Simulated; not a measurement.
Ca2Sn with a Ca vacancy: field gradients at two levels of theory

Cell: a supercell of Ca2Sn (space group Pnma) built from a Materials Project structure (computed, not necessarily an observed phase), with the ions relaxed around the defect (PBE).

```cif
data_Ca15Sn8
_symmetry_space_group_name_H-M 'Cm'
_symmetry_Int_Tables_number 8
_cell_length_a 15.8880
_cell_length_b 10.1336
_cell_length_c 12.4300
_cell_angle_alpha 90.000
_cell_angle_beta 129.725
_cell_angle_gamma 90.000
loop_
_atom_site_label
_atom_site_type_symbol
_atom_site_symmetry_multiplicity
_atom_site_Wyckoff_symbol
_atom_site_fract_x
_atom_site_fract_y
_atom_site_fract_z
Ca1 Ca 2 a 0.7473 0.0000 0.5681
Ca2 Ca 2 a 0.2336 0.0000 0.5680
Ca3 Ca 4 b 0.5127 0.2350 0.4165
Ca5 Ca 2 a 0.1841 0.0000 0.9390
Ca6 Ca 2 a 0.6586 0.0000 0.9287
Ca7 Ca 4 b 0.0710 0.2653 0.0789
Ca9 Ca 2 a 0.4704 0.5000 0.1799
Ca10 Ca 4 b 0.2680 0.7417 0.8090
Ca12 Ca 2 a 0.7976 0.0000 0.3144
Ca13 Ca 2 a 0.7897 0.5000 0.3107
Ca14 Ca 4 b 0.9623 0.7459 0.6910
Sn16 Sn 2 a 0.0502 0.0000 0.6035
Sn17 Sn 2 a 0.0658 0.5000 0.6161
Sn18 Sn 4 b 0.7095 0.7443 0.4026
Sn20 Sn 2 a 0.9547 0.0000 0.9000
Sn21 Sn 2 a 0.4346 0.0000 0.8777
Sn22 Sn 4 b 0.2942 0.2585 0.1076
```

One atom of each set is listed; the run and its k-mesh use a cell of 23 atoms with edges of 10.82, 12.43, 9.42 Å.

First run. Method: Kohn–Sham DFT, PBE, plane waves and PAW, scalar-relativistic, 420 eV cutoff, Γ-centred 3×3×3 k-points, Fermi–Dirac smearing 0.01 eV, cell charge -2.

```tsv
site	V_zz (10²¹ V/m²)	η
Ca1	1.64	0.50
Ca3	-1.41	0.90
Ca5	1.79	0.56
Ca7	1.70	0.97
Ca9	1.14	0.54
Ca10	1.25	0.81
Ca12	1.00	0.42
Ca13	1.74	0.00
Sn16	-2.45	0.69
Sn17	-4.92	0.81
Sn18	-7.14	0.21
Sn20	-1.98	0.66
Sn21	-4.93	0.97
Sn22	-6.51	0.56
```

Second run. The same atoms and settings, except that the functional is r2SCAN and the cutoff is 500 eV.

Task: Given the first result, estimate the second.

Result: 

```json
{"site": "Ca1", "V_zz": "1.73", "η": "0.48", "change of V_zz": "+0.09"}
{"site": "Ca3", "V_zz": "-1.49", "η": "0.81", "change of V_zz": "-0.08"}
{"site": "Ca5", "V_zz": "1.91", "η": "0.52", "change of V_zz": "+0.12"}
{"site": "Ca7", "V_zz": "1.81", "η": "0.97", "change of V_zz": "+0.11"}
{"site": "Ca9", "V_zz": "1.22", "η": "0.51", "change of V_zz": "+0.08"}
{"site": "Ca10", "V_zz": "1.34", "η": "0.80", "change of V_zz": "+0.09"}
{"site": "Ca12", "V_zz": "1.10", "η": "0.37", "change of V_zz": "+0.10"}
{"site": "Ca13", "V_zz": "1.88", "η": "0.03", "change of V_zz": "+0.14"}
{"site": "Sn16", "V_zz": "-2.78", "η": "0.59", "change of V_zz": "-0.33"}
{"site": "Sn17", "V_zz": "-4.64", "η": "0.73", "change of V_zz": "+0.28"}
{"site": "Sn18", "V_zz": "-6.93", "η": "0.22", "change of V_zz": "+0.21"}
{"site": "Sn20", "V_zz": "-1.70", "η": "0.88", "change of V_zz": "+0.28"}
{"site": "Sn21", "V_zz": "-4.66", "η": "0.81", "change of V_zz": "+0.27"}
{"site": "Sn22", "V_zz": "-6.26", "η": "0.54", "change of V_zz": "+0.25"}
```

The largest change of V_zz is on Sn16, from -2.45 to -2.78. The whole tensor moves most on Sn21, by 0.65 along its most changed direction. In per cent, |V_zz| changes by +5 to +10 on Ca, -14 to +14 on Sn (all sites that start above 0.5). Where |V_zz| stays above 0.1, η moves most on Sn20, from 0.66 to 0.88. The table leaves out 3 of the 17 sites, with |V_zz| up to 1.15; their tensors move by 0.09 at most along any direction. The statements above cover all sites. Isomer shifts (Sn against SnO₂, from the density at the nucleus and a line fitted to measured compounds for each functional; the lines scatter by about 0.1 mm/s, so smaller changes between functionals mean little): Sn16 1.85 → 1.81 mm/s; Sn17 1.79 → 1.77 mm/s; Sn18 1.86 → 1.83 mm/s; Sn20 1.83 → 1.79 mm/s; Sn21 1.86 → 1.84 mm/s, among others.

The defect repeats with the cell of 23 atoms, so it feels its images: sites between two images don't show the values beside a lone defect, and zeros or small values of η there can come from the images' arrangement. Ca and Sn carry a gradient in the pure host already, so the values there aren't the defect's effect alone. A uniform background compensates the cell's charge. Without spin–orbit coupling (the program notes it for Sn) the gradients can shift by some per cent, and by up to a factor of two, as the program warns.
For the first run: With a gap of 0.2 eV on this mesh, small gradients can still move by 0.1 × 10²¹ V/m² or more as the k-mesh gets denser.
For the second run: With these PAW files V_zz is typically within 2 to 3 % of all-electron values, but misses above 10 % occur on Sn. With a gap of 0.4 eV on this mesh, small gradients can still move by 0.1 × 10²¹ V/m² or more as the k-mesh gets denser.

Cost: of two timed runs behind this (inputs of 23 atoms), the shorter took 2.3 min of wall time and the longer 3.2 min, on 4 threads of Arm Neoverse V1. Launch command: `dft run input.yaml --threads 4 --pin off --max-ram 8192MiB --backend cpu --events-out ev --progress --plain --runs-dir out`. The machines were shared, and the program was a development build.
